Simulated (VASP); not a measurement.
# Ga2AsP (R3m) in VASP: a series of runs, part 2 of 3

VASP 6.6.1. Earlier steps stand in the parts before.

## (4) Single point, PBEsol

File INCAR:

```
PREC = Accurate ; ENCUT = 460
EDIFF = 1E-5 ; ISMEAR = 0
SIGMA = 0.1 ; LREAL = False
LASPH = True ; NELM = 100
ALGO = Normal ; ISIF = 2
LWAVE = False ; LCHARG = False
GGA = PS ; ADDGRID = False
```

File KPOINTS:

```
regular mesh
0
Gamma
  6 6 6
```

File POSCAR:

```
Ga2AsP
1.0
    1.9651094380      1.1345564630      6.4172648725
   -1.9651094380      1.1345564630      6.4172648725
    0.0000000000     -2.2691129260      6.4172648725
As Ga P
1 2 1
Direct
    0.8750665300      0.8750665300      0.8750665300
    0.4975089600      0.4975089600      0.4975089600
    0.0024443000      0.0024443000      0.0024443000
    0.3749802200      0.3749802200      0.3749802200
```

Potentials or basis: VASP PAW PBE potentials, release 64 (As, Ga_d, P).

Command:

```console
> cat potpaw_PBE.64/As/POTCAR potpaw_PBE.64/Ga_d/POTCAR potpaw_PBE.64/P/POTCAR > POTCAR
> mpirun -np 1 vasp_std > vasp.out
```

OUTCAR:

```text
PREC = Accurate
   ENCUT = 460
   EDIFF = 1E-5
   ISMEAR = 0
   LREAL = False
   LASPH = True
   NELM = 100
   ISIF = 2
   GGA = PS

 Found     32 irreducible k-points:

 Following reciprocal coordinates:
            Coordinates               Weight
  0.000000  0.000000  0.000000      1.000000
  0.166667  0.000000 -0.000000      6.000000
  0.333333  0.000000  0.000000      6.000000
  0.500000  0.000000 -0.000000      3.000000
  0.166667  0.166667 -0.000000      6.000000
  0.333333  0.166667 -0.000000     12.000000
   k-points           NKPTS =     32   k-points in BZ     NKDIM =     32   number of bands    NBANDS=     22
   number of dos      NEDOS =    301   number of ions     NIONS =      4
   total plane-waves  NPLWV = 110592
   dimension x,y,z NGX =    48 NGY =   48 NGZ =   48
   dimension x,y,z NGXF=    96 NGYF=   96 NGZF=   96
   ions per type =               1   2   1
   NGX,Y,Z   is equivalent  to a cutoff of  11.72, 11.72, 11.72 a.u.
   NGXF,Y,Z  is equivalent  to a cutoff of  23.45, 23.45, 23.45 a.u.
 SYSTEM =  unknown system
   PREC   = accura    normal or accurate (medium, high low for compatibility)
   ISTART =      0    job   : 0-new  1-cont  2-samecut
   ICHARG =      2    charge: 1-file 2-atom 10-const
   ISPIN  =      1    spin polarized calculation?
   LNONCOLLINEAR =      F non collinear calculations
   LSORBIT =      F    spin-orbit coupling
   LASPH  =      T    aspherical Exc in radial PAW
   ENCUT  =  460.0 eV  33.81 Ry    5.81 a.u.  11.90 11.90 11.90*2*pi/ulx,y,z
   NELM   =    100;   NELMIN=  2; NELMDL= -5     # of ELM steps
   EDIFF  = 0.1E-04   stopping-criterion for ELM
   LREAL  =      F    real-space projection
   EDIFFG = 0.1E-03   stopping-criterion for IOM
   NSW    =      0    number of steps for IOM
   IBRION =     -1    ionic relax: 0-MD 1-quasi-New 2-CG
   NFREE  =      0    steps in history (QN), initial steepest desc. (CG)
   ISIF   =      2    stress and relaxation
   ISYM   =      2    0-nonsym 1-usesym 2-fastsym
   POTIM  = 0.5000    time-step for ionic-motion
   TEBEG  =    0.0;   TEEND  =   0.0 temperature during run
   PSTRESS=    0.0 pullay stress
   NELECT =      36.0000    total number of electrons
   NUPDOWN=      -1.0000    fix difference up-down
   EMIN   =  10.00;   EMAX   =-10.00  energy-range for DOS
   EFERMI =   0.00;   METHOD = LEGACY
   ISMEAR =     0;   SIGMA  =   0.10  broadening in eV -4-tet -1-fermi 0-gaus
   EFERMI_NEDOS =   21; number of points for ismear=-14 and -15
   IALGO  =     38    algorithm
   IMIX   =      4    mixing-type and parameters
     AMIX     =   0.40;   BMIX     =  1.00
     AMIX_MAG =   1.60;   BMIX_MAG =  1.00
  volume/ion in A,a.u.               =      21.46       144.83
  Fermi-wavevector in a.u.,A,eV,Ry     =   1.225381  2.315633 20.429929  1.501557
  Thomas-Fermi vector in A             =   2.360421
   LORBIT       =      0    0 simple, 1 ext, 2 COOP (PROOUT), +10 PAW based schemes
   GGA     = PS    functional components
   LHFCALC =     F    Hartree Fock is set to
   AEXX    =    0.0000 exact exchange contribution
   IVDW    =     0    specifies the selected vdW correction
   LEPSILON=     F    determine dielectric tensor
   LRPA    =     F    only Hartree local field effects (RPA)
 non-spin polarized calculation
 Gauss-broadening in eV      SIGMA  =   0.10
  energy-cutoff  :      460.00
  volume of cell :       85.84
 maximum number of plane-waves:      1942
   NGX = 23   NGY = 23   NGZ = 23

 number of electron      36.0000000 magnetization

 Free energy of the ion-electron system (eV)
  ---------------------------------------------------
  ext. energy  EPLUGINS =         0.00000000
  ---------------------------------------------------
  free energy    TOTEN  =       -18.95271645 eV

  energy without entropy =      -18.95271645  energy(sigma->0) =      -18.95271645

 E-fermi :   4.6869     XC(G=0):  -9.8818

 val. band max:        4.2306843793   @ k =   0.0000   0.0000   0.0000
 cond. band min:       5.1594265450   @ k =   0.0000   0.0000   0.0000
 fundamental gap:      0.9287421658
 Fermi energy:         4.6868667750

 k-point     1 :       0.0000    0.0000    0.0000
  band No.  band energies     occupation
      1     -10.6413      2.00000
      2     -10.5771      2.00000
      3     -10.5771      2.00000
      4     -10.5056      2.00000
      5     -10.5056      2.00000
      6     -10.4827      2.00000
[... 14 lines left out ...]
     21       7.8488      0.00000
     22       7.8501      0.00000

 k-point     2 :       0.1667    0.0000   -0.0000
  band No.  band energies     occupation
      1     -10.6418      2.00000
      2     -10.5872      2.00000
      3     -10.5690      2.00000
      4     -10.5095      2.00000
      5     -10.5032      2.00000
      6     -10.4834      2.00000
[... 14 lines left out ...]
     21       7.5888      0.00000
     22       8.5715      0.00000

 k-point     3 :       0.3333    0.0000    0.0000
  band No.  band energies     occupation
      1     -10.6524      2.00000
      2     -10.6004      2.00000
      3     -10.5551      2.00000
      4     -10.5162      2.00000
      5     -10.4966      2.00000
      6     -10.4952      2.00000
[... 14 lines left out ...]
     21       8.0863      0.00000
     22       9.7226      0.00000

 k-point     4 :       0.5000    0.0000   -0.0000
  band No.  band energies     occupation
      1     -10.6612      2.00000
      2     -10.6052      2.00000
      3     -10.5494      2.00000
      4     -10.5202      2.00000
      5     -10.4999      2.00000
      6     -10.4918      2.00000
[... 14 lines left out ...]
     21       8.8641      0.00000
     22       8.9206      0.00000

 k-point     5 :       0.1667    0.1667   -0.0000
  band No.  band energies     occupation
      1     -10.6420      2.00000
      2     -10.5868      2.00000
      3     -10.5694      2.00000
      4     -10.5092      2.00000
      5     -10.5036      2.00000
      6     -10.4837      2.00000
[... 14 lines left out ...]
     21       8.4199      0.00000
     22       8.4657      0.00000

 k-point     6 :       0.3333    0.1667   -0.0000
  band No.  band energies     occupation
      1     -10.6475      2.00000
      2     -10.5990      2.00000
      3     -10.5598      2.00000
      4     -10.5131      2.00000
      5     -10.5015      2.00000
      6     -10.4886      2.00000
[... 14 lines left out ...]
     21       8.0837      0.00000
     22       8.5512      0.00000

 [... further k-points ...]

------------------------ aborting loop because EDIFF is reached ----------------------------------------

  FORCE on cell =-STRESS in cart. coord.  units (eV):
  Direction    XX          YY          ZZ          XY          YZ          ZX
  --------------------------------------------------------------------------------------
  -------------------------------------------------------------------------------------
  Total       -0.1926420     -0.1926420     -0.2411006      0.0000000      0.0000000      0.0000000
  in kB       -3.5954018     -3.5954018     -4.4998160      0.0000000      0.0000000      0.0000000
  external PRESSURE =      -3.8968732 kB  Pullay stress =       0.0000000 kB

 VOLUME and BASIS-vectors are now :
 -----------------------------------------------------------------------------
  energy-cutoff  :      460.00
  volume of cell :       85.84
      direct lattice vectors                 reciprocal lattice vectors
     1.965109438  1.134556463  6.417264872     0.254438756  0.146900284  0.051943209
    -1.965109438  1.134556463  6.417264872    -0.254438756  0.146900284  0.051943209
     0.000000000 -2.269112926  6.417264872     0.000000000 -0.293800568  0.051943209

 POSITION                                       TOTAL-FORCE (eV/Angst)
 -----------------------------------------------------------------------------------
      0.00000      0.00000     16.84660         0.000000     -0.000000      0.022537
      0.00000      0.00000      9.57794         0.000000     -0.000000     -0.026336
      0.00000      0.00000      0.04706         0.000000     -0.000000      0.024201
      0.00000      0.00000      7.21904         0.000000      0.000000     -0.020403
 -----------------------------------------------------------------------------------
    total drift:                               -0.000000     -0.000000     -0.000181

  FREE ENERGIE OF THE ION-ELECTRON SYSTEM (eV)
  ---------------------------------------------------
  free  energy   TOTEN  =       -18.9527164548 eV

  energy  without entropy=      -18.9527164548  energy(sigma->0) =      -18.95271645
```

OSZICAR:

```text
N       E                     dE             d eps       ncg     rms          rms(c)
DAV:   1     0.219835963906E+03    0.21984E+03   -0.16726E+04  1432   0.217E+03
DAV:   2     0.497457068210E+01   -0.21486E+03   -0.21061E+03  1510   0.438E+02
DAV:   3    -0.187033281965E+02   -0.23678E+02   -0.23487E+02  1698   0.122E+02
DAV:   4    -0.194222840621E+02   -0.71896E+00   -0.71779E+00  1756   0.230E+01
DAV:   5    -0.194392140901E+02   -0.16930E-01   -0.16925E-01  1742   0.302E+00    0.502E+00
DAV:   6    -0.190224036816E+02    0.41681E+00   -0.81173E-01  2002   0.157E+01    0.295E+00
DAV:   7    -0.189558171340E+02    0.66587E-01   -0.33027E-01  1752   0.413E+00    0.105E+00
DAV:   8    -0.189527645964E+02    0.30525E-02   -0.59447E-02  1800   0.359E+00    0.185E-01
DAV:   9    -0.189525972574E+02    0.16734E-03   -0.73503E-03  1814   0.156E+00    0.884E-02
DAV:  10    -0.189526381563E+02   -0.40899E-04   -0.77433E-04  1776   0.321E-01    0.468E-02
DAV:  11    -0.189527248815E+02   -0.86725E-04   -0.20857E-04  1880   0.104E-01    0.158E-02
DAV:  12    -0.189527164548E+02    0.84267E-05   -0.41881E-05  1422   0.788E-02
   1 F= -.18952716E+02 E0= -.18952716E+02  d E =-.531227E-12
```

Run time: 44 s. Hardware: 1 thread of Intel Xeon 6975P-C (Granite Rapids), shared host; peak memory 0.34 GiB.

These settings aren't checked as converged: the numbers below hold their error.

Results:

| Item | Value |
| --- | --- |
| Free energy | -18.9527 eV |
| Pressure | -0.4 GPa |
| Largest force | 0.026 eV/Å |
| Band gap on the k mesh | 0.93 eV, direct |

Caveat: the PAW data sets were made with another functional, which shifts forces and pressure a little.

[end of part 2 of 3]
